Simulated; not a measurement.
# YV6Sn6: properties at the relaxed cell

One table from this session's results is given with a row withheld; the runs are named, their logs left out.

Method: DFT PBE, scalar-relativistic, plane waves, PAW.

### The structure to begin with

The structure is hexagonal, space group P6/mmm (No. 191). The conventional cell has a = 5.507 Å, b = 5.507 Å, c = 9.264 Å, α = 90.00°, β = 90.00°, γ = 120.00°. Y (site symmetry 6/mmm) has 8 Sn at 3.06 to 3.18 Å as nearest neighbours. Around V (site symmetry 2mm) lie 4 V at 2.75 Å and 6 Sn at 2.80 to 2.86 Å. Sn (site symmetry 6mm) has 6 V at 2.86 Å and 1 Y at 3.06 Å and 1 Sn at 3.15 Å as nearest neighbours. Sn (site symmetry -6m2) is surrounded by 6 V at 2.82 Å and 3 Sn at 3.18 Å. Sn (site symmetry -6m2) has 6 V at 2.80 Å and 3 Sn at 3.18 Å and 3 Y at 3.18 Å as nearest neighbours.

Structure file:

```xyz
13
Lattice="5.5069 0.0000 0.0000 -2.7535 4.7691 0.0000 0.0000 0.0000 9.2637" Properties=species:S:1:pos:R:3 pbc="T T T"
Y     0.0000    0.0000    0.0000
V     2.7535    0.0000    6.9628
V    -1.3767    2.3846    6.9628
V     1.3767    2.3846    6.9628
V     2.7535    0.0000    2.3010
V    -1.3767    2.3846    2.3010
V     1.3767    2.3846    2.3010
Sn    0.0000    0.0000    6.2070
Sn    0.0000    0.0000    3.0567
Sn    0.0000    3.1794    4.6319
Sn    2.7535    1.5897    4.6319
Sn    0.0000    3.1794    0.0000
Sn    2.7535    1.5897    0.0000
```

It goes back to an entry of the Materials Project.

This cell was relaxed beforehand with the same method: volume 18.71 Å³/atom, gap on the mesh none (metal).

The first run:

Contents of input.yaml:

```yaml
crystal:
  lattice:
    - [5.5069065, 0.0, 0.0]
    - [-2.75345325, 4.7691209253, 0.0]
    - [0.0, 0.0, 9.2637485004]
  atoms:
    - { symbol: "Y", position: [0.0, 0.0, 0.0] }
    - { symbol: V, position: [0.5, 0.0, 0.7516128989] }
    - { symbol: V, position: [0.0, 0.5, 0.7516128989] }
    - { symbol: V, position: [0.5, 0.5, 0.7516128989] }
    - { symbol: V, position: [0.5, 0.0, 0.2483871011] }
    - { symbol: V, position: [0.0, 0.5, 0.2483871011] }
    - { symbol: V, position: [0.5, 0.5, 0.2483871011] }
    - { symbol: Sn, position: [0.0, 0.0, 0.670032285] }
    - { symbol: Sn, position: [0.0, 0.0, 0.329967715] }
    - { symbol: Sn, position: [0.3333333333, 0.6666666667, 0.5] }
    - { symbol: Sn, position: [0.6666666667, 0.3333333333, 0.5] }
    - { symbol: Sn, position: [0.3333333333, 0.6666666667, 0.0] }
    - { symbol: Sn, position: [0.6666666667, 0.3333333333, 0.0] }
basis:
  ecutwfc: 420
kpoints:
  mp_grid: { grid: [9, 9, 4] }
hamiltonian:
  xc: pbesol
scf:
  occupations: { method: gaussian, width: 0.1 }
output:
  forces: true
  stress: true
  eigenvalues: true
relax:
  adjacent_minimum: "off"
  f_tol: 0.005
  max_steps: 50
  cell: { stress_tol: 0.05 }
```

Launch:

```console
dft run input.yaml --threads 4 --pin off --max-ram 10240MiB --backend cpu --events-out ev --progress --plain --runs-dir out
```

Among the steps run: Relaxing with PBEsol; Relaxing with PBE+D3(BJ); Relaxing with LDA; The cell under r2SCAN.

One table of the session follows, with a row left open; its other results are not shown here.

It belongs to the step «Relaxed cells side by side». 

| functional | a (Å) | b (Å) | c (Å) | volume (Å³/atom) |
| --- | --- | --- | --- | --- |
| PBE | 5.507 | 5.507 | 9.264 | 18.71 |
| PBEsol | 5.435 | 5.435 | 9.141 | 17.99 |
| PBE+D3(BJ) | ? | ? | ? | ? |
| LDA | 5.387 | 5.387 | 9.055 | 17.50 |
| r2SCAN | 5.478 | 5.478 | 9.217 | 18.42 |

Estimate the missing values for PBE+D3(BJ).

As computed: a (Å): 5.435; b (Å): 5.435; c (Å): 9.146; volume (Å³/atom): 18.00.

Wall time of the runs with 13 atoms in the input, where recorded: PBE+D3(BJ) cell relaxation, 48 s; LDA cell relaxation, 51 s; r2SCAN cell relaxation, 79 s; PBE cell relaxation, 83 s; PBEsol cell relaxation, 85 s. They ran on 4 threads of Intel Xeon 6975P-C (Granite Rapids). Each time covers all that its run computed. The hosts were shared with other jobs. The program was a development build.
